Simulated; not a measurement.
## NaBi under changes of volume

One of the cells (28.218 Å³/atom); the others are scaled copies at fixed shape and fractional positions:

```
Bi Na
1.0
     3.40520    0.00000    0.00000
     0.00000    3.40520    0.00000
     0.00000    0.00000    4.86714
Bi Na
1 1
Direct
  0.00000 0.00000 0.00000
  0.50000 0.50000 0.50000
```

The cell is a database's computed one.

* Program: an electronic-structure code
* Functional: PBE
* Potentials or basis: NC
* Cutoff: 1197 eV (not typed: the program's choice for these potentials)
* k mesh: 8 × 8 × 6
* Occupations: fermi-dirac, width 0.05 eV
* Spin: no spin polarisation

```csv
volume (Å³/atom),energy over the lowest point (meV/atom),pressure (GPa)
26.525,23.20,3.3
27.090,?,?
27.654,6.27,1.6
28.218,1.94,0.9
28.783,0.00,0.2
29.347,0.21,-0.3
29.911,2.35,-0.8
```

Problem. What does the run at 27.090 Å³/atom give?

Solution. Energy over the lowest point 13.25 meV/atom; pressure 2.4 GPa.

Worked out: A Birch-Murnaghan fit of order 3 (a polynomial in V^(-2/3)) to the other rows has its minimum at 29.01 Å³/atom with B0 = V·E''(V) = 30 GPa and B' = 4.4 at fixed shape and positions, which overstates the stiffness. It gives 13.25 meV/atom at 27.090 Å³/atom, against the run's 13.25, and -dE/dV = 2.4 GPa, against 2.4.

Energies are extrapolated to zero smearing.

Cost: 7 timed runs behind this (PBE single point; inputs of 2 atoms) needed 2.9 to 4.8 s of wall time each (median 4.4 s), on 2 threads of Intel Xeon Platinum 8581C (Emerald Rapids). Launch command: `dft run input.yaml --threads 2 --pin off --max-ram 5120MiB --backend cpu --events-out ev --progress --plain --runs-dir out`. The hosts were shared, and the program was a development build.
